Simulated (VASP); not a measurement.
# Mg3Sb2 (P-3m1) in VASP: further runs

The runs below take Mg3Sb2 through relaxation of cell and atoms, with vdW-DF-cx, rev-vdW-DF2.

All numbers are computed with VASP 6.6.1; they aren't measurements. Logs are shortened: lines on timing, memory, paths and dates and some standing lists are left out, and cuts for length are marked.

**1. The structure**

The structure is trigonal, space group P-3m1 (No. 164). The conventional cell has a = 4.582 Å, b = 4.582 Å, c = 7.244 Å, α = 90.00°, β = 90.00°, γ = 120.00°. Sb (site symmetry 3m) is surrounded by 7 Mg at 2.82 to 3.15 Å. Around Mg (site symmetry -3m) lie 6 Sb at 3.15 Å. Mg (site symmetry 3m) is surrounded by 4 Sb at 2.82 to 2.86 Å.

**2. Relaxation of cell and atoms, vdW-DF-cx**

INCAR

```
AGGAC = 0.0
ALGO = Normal
EDIFF = 1E-6
EDIFFG = -0.005
ENCUT = 600
GGA = CX
IBRION = 2
ISIF = 3
ISMEAR = -1
LASPH = True
LCHARG = False
LREAL = False
LUSE_VDW = True
LWAVE = False
NELM = 100
NSW = 60
PREC = Accurate
SIGMA = 0.05
```

KPOINTS

```
k-points
0
Gamma
  7 7 4
```

POSCAR

```
Mg3Sb2
1.0
    4.5820000000      0.0000000000      0.0000000000
   -2.2910000000      3.9681284001      0.0000000000
    0.0000000000      0.0000000000      7.2440000000
Sb Mg
2 3
Direct
    0.6666666667      0.3333333333      0.7650000000
    0.3333333333      0.6666666667      0.2350000000
    0.0000000000      0.0000000000      0.0000000000
    0.6666666667      0.3333333333      0.3700000000
    0.3333333333      0.6666666667      0.6300000000
```

Potentials or basis: VASP PAW PBE potentials, release 64 (Sb, Mg).

Run with:

```console
cat potpaw_PBE.64/Sb/POTCAR potpaw_PBE.64/Mg/POTCAR > POTCAR
mpirun -np 1 vasp_std > vasp.out
```

OUTCAR:

```text
EDIFF = 1E-6
   EDIFFG = -0.005
   ENCUT = 600
   GGA = CX
   IBRION = 2
   ISIF = 3
   ISMEAR = -1
   LASPH = True
   LREAL = False
   NELM = 100
   NSW = 60
   PREC = Accurate

 ion  position               nearest neighbor table
   1  0.667  0.333  0.765-   5 2.82   5 2.82   5 2.82   4 2.86   3 3.15   3 3.15   3 3.15
   2  0.333  0.667  0.235-   4 2.82   4 2.82   4 2.82   5 2.86   3 3.15   3 3.15   3 3.15
   3  0.000  0.000  0.000-   1 3.15   2 3.15   2 3.15   1 3.15   1 3.15   2 3.15
   4  0.667  0.333  0.370-   2 2.82   2 2.82   2 2.82   1 2.86   5 3.25   5 3.25   5 3.25
   5  0.333  0.667  0.630-   1 2.82   1 2.82   1 2.82   2 2.86   4 3.25   4 3.25   4 3.25

  LATTYP: Found a hexagonal cell.
 ALAT       =     4.5820000000
 C/A-ratio  =     1.5809690092

  Lattice vectors:

 A1 = (   4.5820000000,   0.0000000000,   0.0000000000)
 A2 = (  -2.2910000000,   3.9681284001,   0.0000000000)
 A3 = (   0.0000000000,   0.0000000000,   7.2440000000)

Analysis of symmetry for initial positions (statically):
=====================================================================
 Subroutine PRICEL returns:
 Original cell was already a primitive cell.

 Routine SETGRP: Setting up the symmetry group for a
 hexagonal supercell.

 Subroutine GETGRP returns: Found 12 space group operations
 (whereof 12 operations were pure point group operations)
 out of a pool of 24 trial point group operations.

The static configuration has the point symmetry D_3d.

Analysis of symmetry for dynamics (positions and initial velocities):
=====================================================================
 Subroutine PRICEL returns:
 Original cell was already a primitive cell.

 Routine SETGRP: Setting up the symmetry group for a
 hexagonal supercell.

 Subroutine GETGRP returns: Found 12 space group operations
 (whereof 12 operations were pure point group operations)
 out of a pool of 24 trial point group operations.

The dynamic configuration has the point symmetry D_3d.

 Subroutine INISYM returns: Found 12 space group operations
 (whereof 12 operations are pure point group operations),
 and found     1 'primitive' translations

----------------------------------------------------------------------------------------

                                     Primitive cell

  volume of cell :     131.7101

  direct lattice vectors                    reciprocal lattice vectors
     4.582000000  0.000000000  0.000000000     0.218245308  0.126003987  0.000000000
    -2.291000000  3.968128400  0.000000000     0.000000000  0.252007974  0.000000000
     0.000000000  0.000000000  7.244000000     0.000000000  0.000000000  0.138045279

  length of vectors
     4.582000000  4.582000000  7.244000000     0.252007974  0.252007974  0.138045279

  position of ions in fractional coordinates (direct lattice)
     0.666666667  0.333333333  0.765000000
     0.333333333  0.666666667  0.235000000
     0.000000000  0.000000000  0.000000000
     0.666666667  0.333333333  0.370000000
     0.333333333  0.666666667  0.630000000

  ion indices of the primitive-cell ions
   primitive index   ion index
                 1           1
                 2           2
                 3           3
                 4           4
                 5           5

----------------------------------------------------------------------------------------

 KPOINTS: k-points

Automatic generation of k-mesh.
 Grid dimensions read from file:
 generate k-points for:    7    7    4

 Generating k-lattice:

  Cartesian coordinates                     Fractional coordinates (reciprocal lattice)
     0.031177901  0.018000570  0.000000000     0.142857143  0.000000000  0.000000000
     0.000000000  0.036001139  0.000000000     0.000000000  0.142857143  0.000000000
     0.000000000  0.000000000  0.034511320     0.000000000  0.000000000  0.250000000

  Length of vectors
     0.036001139  0.036001139  0.034511320

  Shift w.r.t. Gamma in fractional coordinates (k-lattice)
     0.000000000  0.000000000  0.000000000

 Subroutine IBZKPT returns following result:
 ===========================================

 Found     28 irreducible k-points:

 Following reciprocal coordinates:
            Coordinates               Weight
  0.000000  0.000000  0.000000      1.000000
  0.142857 -0.000000  0.000000      6.000000
  0.285714 -0.000000  0.000000      6.000000
  0.428571 -0.000000  0.000000      6.000000
  0.142857  0.142857  0.000000      6.000000
  0.285714  0.142857  0.000000     12.000000
[... 16 lines left out ...]
  0.285714 -0.000000  0.500000      6.000000
  0.428571 -0.000000  0.500000      6.000000
 [... further k-points ...]
   k-points           NKPTS =     28   k-points in BZ     NKDIM =     28   number of bands    NBANDS=     12
   number of dos      NEDOS =    301   number of ions     NIONS =      5
   total plane-waves  NPLWV =  96000
   dimension x,y,z NGX =    40 NGY =   40 NGZ =   60
   dimension x,y,z NGXF=    80 NGYF=   80 NGZF=  120
   ions per type =               2   3
   NGX,Y,Z   is equivalent  to a cutoff of  14.51, 14.51, 13.77 a.u.
   NGXF,Y,Z  is equivalent  to a cutoff of  29.03, 29.03, 27.54 a.u.
 SYSTEM =  unknown system
   PREC   = accura    normal or accurate (medium, high low for compatibility)
   ISTART =      0    job   : 0-new  1-cont  2-samecut
   ICHARG =      2    charge: 1-file 2-atom 10-const
   ISPIN  =      1    spin polarized calculation?
   LNONCOLLINEAR =      F non collinear calculations
   LSORBIT =      F    spin-orbit coupling
   LASPH  =      T    aspherical Exc in radial PAW
   ENCUT  =  600.0 eV  44.10 Ry    6.64 a.u.   9.15  9.15 14.47*2*pi/ulx,y,z
   NELM   =    100;   NELMIN=  2; NELMDL= -5     # of ELM steps
   EDIFF  = 0.1E-05   stopping-criterion for ELM
   LREAL  =      F    real-space projection
   EDIFFG = -.5E-02   stopping-criterion for IOM
   NSW    =     60    number of steps for IOM
   IBRION =      2    ionic relax: 0-MD 1-quasi-New 2-CG
   NFREE  =      1    steps in history (QN), initial steepest desc. (CG)
   ISIF   =      3    stress and relaxation
   ISYM   =      2    0-nonsym 1-usesym 2-fastsym
   POTIM  = 0.5000    time-step for ionic-motion
   TEBEG  =    0.0;   TEEND  =   0.0 temperature during run
   PSTRESS=    0.0 pullay stress
   NELECT =      16.0000    total number of electrons
   NUPDOWN=      -1.0000    fix difference up-down
   EMIN   =  10.00;   EMAX   =-10.00  energy-range for DOS
   EFERMI =   0.00;   METHOD = LEGACY
   ISMEAR =    -1;   SIGMA  =   0.05  broadening in eV -4-tet -1-fermi 0-gaus
   EFERMI_NEDOS =   21; number of points for ismear=-14 and -15
   IALGO  =     38    algorithm
   IMIX   =      4    mixing-type and parameters
     AMIX     =   0.40;   BMIX     =  1.00
     AMIX_MAG =   1.60;   BMIX_MAG =  1.00
  volume/ion in A,a.u.               =      26.34       177.76
  Fermi-wavevector in a.u.,A,eV,Ry     =   0.810790  1.532171  8.944205  0.657381
  Thomas-Fermi vector in A             =   1.920030
   LORBIT       =      0    0 simple, 1 ext, 2 COOP (PROOUT), +10 PAW based schemes
   GGA     = CX    functional components
   LHFCALC =     F    Hartree Fock is set to
   AEXX    =    0.0000 exact exchange contribution
   IVDW_NL    =     1    kernel type
   BPARAM     = 6.3000
   IVDW    =     0    specifies the selected vdW correction
   LEPSILON=     F    determine dielectric tensor
   LRPA    =     F    only Hartree local field effects (RPA)
 conjugate gradient relaxation of ions
 non-spin polarized calculation
  energy-cutoff  :      600.00
  volume of cell :      131.71
 maximum number of plane-waves:      4408
 NGX is ok and might be reduce to    40
   NGX = 19   NGY = 19   NGZ = 29

--------------------------------------- Ionic step        1  -------------------------------------------

 number of electron      16.0000000 magnetization

 Free energy of the ion-electron system (eV)
  ---------------------------------------------------
  ext. energy  EPLUGINS =         0.00000000
  ---------------------------------------------------
  free energy    TOTEN  =        -7.12840226 eV

  energy without entropy =       -7.12816367  energy(sigma->0) =       -7.12828297

------------------------ aborting loop because EDIFF is reached ----------------------------------------

  FORCE on cell =-STRESS in cart. coord.  units (eV):
  Direction    XX          YY          ZZ          XY          YZ          ZX
  --------------------------------------------------------------------------------------
  -------------------------------------------------------------------------------------
  Total       -0.1186671     -0.1186671      0.5011672      0.0000000      0.0000000      0.0000000
  in kB       -1.4435157     -1.4435157      6.0964073      0.0000000      0.0000000      0.0000000
  external PRESSURE =       1.0697919 kB  Pullay stress =       0.0000000 kB
[... 231 lines left out ...]
Total vdW correction in eV:      5.2838316

--------------------------------------- Ionic step        7  -------------------------------------------

 number of electron      16.0000000 magnetization

 Free energy of the ion-electron system (eV)
  ---------------------------------------------------
  ext. energy  EPLUGINS =         0.00000000
  ---------------------------------------------------
  free energy    TOTEN  =        -7.16923081 eV

  energy without entropy =       -7.16858893  energy(sigma->0) =       -7.16890987

 E-fermi :   4.5826     XC(G=0):  -8.8133

 val. band max:        4.4890802442   @ k =   0.0000   0.0000   0.0000
 cond. band min:       4.7703414443   @ k =   0.0000   0.4286   0.2500
 fundamental gap:      0.2812612001
 Fermi energy:         4.5825600775

 k-point     1 :       0.0000    0.0000    0.0000
  band No.  band energies     occupation
      1      -5.8624      2.00000
      2      -4.6001      2.00000
      3      -0.4488      2.00000
      4       3.3562      2.00000
      5       3.3562      2.00000
      6       4.0633      1.99994
      7       4.0633      1.99994
      8       4.4891      1.73282
      9       5.6343      0.00000
     10       5.7347      0.00000
     11       7.5365      0.00000
     12       7.5365      0.00000
[... 331 lines left out ...]
 k-point    24 :       0.4286   -0.0000    0.5000
  band No.  band energies     occupation
      1      -4.6385      2.00000
      2      -4.5466      2.00000
      3      -0.3231      2.00000
      4       0.0017      2.00000
      5       2.6159      2.00000
      6       2.7331      2.00000
      7       2.8739      2.00000
      8       2.9146      2.00000
      9       5.0306      0.00026
     10       5.8558      0.00000
     11       6.3902      0.00000
     12       6.8135      0.00000

 [... further k-points ...]

------------------------ aborting loop because EDIFF is reached ----------------------------------------

  FORCE on cell =-STRESS in cart. coord.  units (eV):
  Direction    XX          YY          ZZ          XY          YZ          ZX
  --------------------------------------------------------------------------------------
  -------------------------------------------------------------------------------------
  Total       -0.0068980     -0.0068980     -0.0136076      0.0000000      0.0000000     -0.0000000
  in kB       -0.0846652     -0.0846652     -0.1670167      0.0000000      0.0000000     -0.0000000
  external PRESSURE =      -0.1121157 kB  Pullay stress =       0.0000000 kB
[... 20 lines left out ...]
  FREE ENERGIE OF THE ION-ELECTRON SYSTEM (eV)
  ---------------------------------------------------
  free  energy   TOTEN  =        -7.1692308060 eV

  energy  without entropy=       -7.1685889321  energy(sigma->0) =       -7.16890987

Total vdW correction in eV:      5.2843328

 reached required accuracy - stopping structural energy minimisation
```

Wall time 12 min (1 thread of Intel Xeon Platinum 8375C at 2.90GHz (Ice Lake), shared host); peak memory 0.8 GiB.

What came out:

```
Free energy                            : -7.1692 eV
Relaxed volume                         : 26.11 Å³/atom
Relaxed cell                           : a = 4.570 Å, b = 4.570 Å, c = 7.216 Å, α = 90.00°, β = 90.00°, γ = 120.00°
Space group after relaxing (to 0.05 Å) : P-3m1 (No. 164)
Energy gained by relaxing              : 8.2 meV/atom
Ionic steps                            : 7
Pressure after relaxing                : 0.0 GPa
Largest force after relaxing           : 0.005 eV/Å
Band gap on the k mesh                 : 0.28 eV, indirect (least direct gap 1.15 eV)
```

Forces in eV/Å, atoms in the order of the input:
```
Sb   0.000  0.000 -0.003
Sb   0.000  0.000  0.003
Mg   0.000  0.000  0.000
Mg   0.000  0.000  0.005
Mg   0.000  0.000 -0.005
```

Step by step:
| step | energy change (eV) | largest force (eV/Å) | pressure (GPa) | volume (Å³) |
| --- | --- | --- | --- | --- |
| 1 | 0.0000 | 0.5021 | 0.11 | 131.71 |
| 2 | -0.0225 | 0.3080 | -0.19 | 132.04 |
| 3 | -0.0322 | 0.0798 | -0.52 | 132.48 |
| 4 | -0.0391 | 0.0332 | 0.05 | 130.55 |
| 5 | -0.0394 | 0.0318 | 0.19 | 130.10 |
| 6 | -0.0408 | 0.0076 | 0.01 | 130.49 |
| 7 | -0.0408 | 0.0049 | -0.01 | 130.54 |

Final structure:
```
CELL_PARAMETERS angstrom
4.57046 0.00000 0.00000
-2.28523 3.95814 0.00000
0.00000 0.00000 7.21572
ATOMIC_POSITIONS crystal
Sb 0.66667 0.33333 0.77592
Sb 0.33333 0.66667 0.22409
Mg 0.00000 0.00000 0.00000
Mg 0.66667 0.33333 0.36742
Mg 0.33333 0.66667 0.63258
```

Caveat: the PAW data sets were made with another functional, which shifts forces and pressure a little; spin-orbit coupling is left out, which moves the levels of the heavy elements; an odd mesh through Γ misses points on the zone boundary, where band edges often lie.

**3. Relaxation of cell and atoms, rev-vdW-DF2**

INCAR

```
SYSTEM = Mg3Sb2
AGGAC    = 0.0          
ALGO     = Normal         ! electronic algorithm
EDIFF    = 1E-6           ! SCF threshold, eV
EDIFFG   = -0.005         ! ionic threshold
ENCUT    = 600            ! plane-wave cutoff, eV
GGA      = MK             ! functional
IBRION   = 2              ! ionic algorithm
ISIF     = 3              ! what is computed and relaxed
ISMEAR   = -1             ! smearing method
LASPH    = .TRUE.         ! aspherical terms in the spheres
LCHARG   = .FALSE.        ! write CHGCAR
LREAL    = .FALSE.        ! projectors in reciprocal space
LUSE_VDW = .TRUE.       
LWAVE    = .FALSE.        ! write WAVECAR
NELM     = 80             ! most SCF steps
NSW      = 60             ! ionic steps
PARAM1   = 0.1234       
PARAM2   = 0.711357     
PREC     = Accurate       ! precision mode
SIGMA    = 0.05           ! smearing width, eV
ZAB_VDW  = -1.8867
```

KPOINTS

```
k-points
0
G
  7 7 4
  0 0 0
```

POSCAR is that of step 2.

Potentials or basis: VASP PAW PBE potentials, release 64 (Sb, Mg).

Run with:

```console
cat potpaw_PBE.64/Sb/POTCAR potpaw_PBE.64/Mg/POTCAR > POTCAR
mpirun -np 1 vasp_std > vasp.out
```

Run time: 15 min. Hardware: 1 thread of Intel Xeon Platinum 8375C at 2.90GHz (Ice Lake), shared host; peak memory 0.79 GiB.

The run converged. Its results:

```yaml
Free_energy: -7.6413 eV
Relaxed_volume: 26.24 Å³/atom
Relaxed_cell: a = 4.573 Å, b = 4.573 Å, c = 7.246 Å, α = 90.00°, β = 90.00°, γ = 120.00°
Space_group_after_relaxing_to_0.05_Å: P-3m1 (No. 164)
Energy_gained_by_relaxing: 7.0 meV/atom
Ionic_steps: 11
Pressure_after_relaxing: 0.0 GPa
Largest_force_after_relaxing: 0.003 eV/Å
Band_gap_on_the_k_mesh: 0.23 eV, indirect (least direct gap 1.09 eV)
```

Forces in eV/Å, atoms in the order of the input:
```
Sb   0.000  0.000  0.003
Sb   0.000  0.000 -0.003
Mg   0.000  0.000  0.000
Mg   0.000  0.000  0.001
Mg   0.000  0.000 -0.001
```

Step by step:
| step | energy change (eV) | largest force (eV/Å) | pressure (GPa) | volume (Å³) |
| --- | --- | --- | --- | --- |
| 1 | 0.0000 | 0.4761 | 0.31 | 131.71 |
| 2 | -0.0207 | 0.2739 | -0.19 | 132.69 |
| 3 | -0.0259 | 0.1194 | -0.58 | 133.53 |
| 4 | -0.0330 | 0.0621 | -0.08 | 131.73 |
| 5 | -0.0336 | 0.0372 | 0.15 | 130.98 |
| 6 | -0.0351 | 0.0142 | 0.03 | 131.16 |
| 7 | -0.0352 | 0.0071 | -0.01 | 131.23 |
| 8 | -0.0352 | 0.0076 | 0.00 | 131.22 |
| 9 | -0.0352 | 0.0081 | 0.00 | 131.22 |
| 10 | -0.0352 | 0.0060 | 0.00 | 131.22 |
| 11 | -0.0352 | 0.0032 | 0.00 | 131.22 |

Final structure:
```
Sb Mg
1.0
     4.57269    0.00000    0.00000
    -2.28635    3.96007    0.00000
     0.00000    0.00000    7.24638
Sb Mg
2 3
Cartesian
  2.2863 1.3200 5.6148
  0.0000 2.6400 1.6315
  0.0000 0.0000 0.0000
  2.2863 1.3200 2.6683
  0.0000 2.6400 4.5781
```

Levels at points of the mesh, in eV from the valence-band top:
| k point | band 5 | band 6 | band 7 | band 8 | band 9 | band 10 | band 11 | band 12 |
| --- | --- | --- | --- | --- | --- | --- | --- | --- |
| (0.00, 0.00, 0.00) | -1.07 | -0.38 | -0.38 | 0.00 | 1.09 | 1.26 | 3.09 | 3.09 |
| (0.00, 0.00, 0.50) | -0.76 | -0.76 | -0.72 | -0.72 | 1.82 | 1.86 | 2.74 | 2.74 |

Caveat: the PAW data sets were made with another functional, which shifts forces and pressure a little; spin-orbit coupling is left out, which moves the levels of the heavy elements; an odd mesh through Γ misses points on the zone boundary, where band edges often lie.
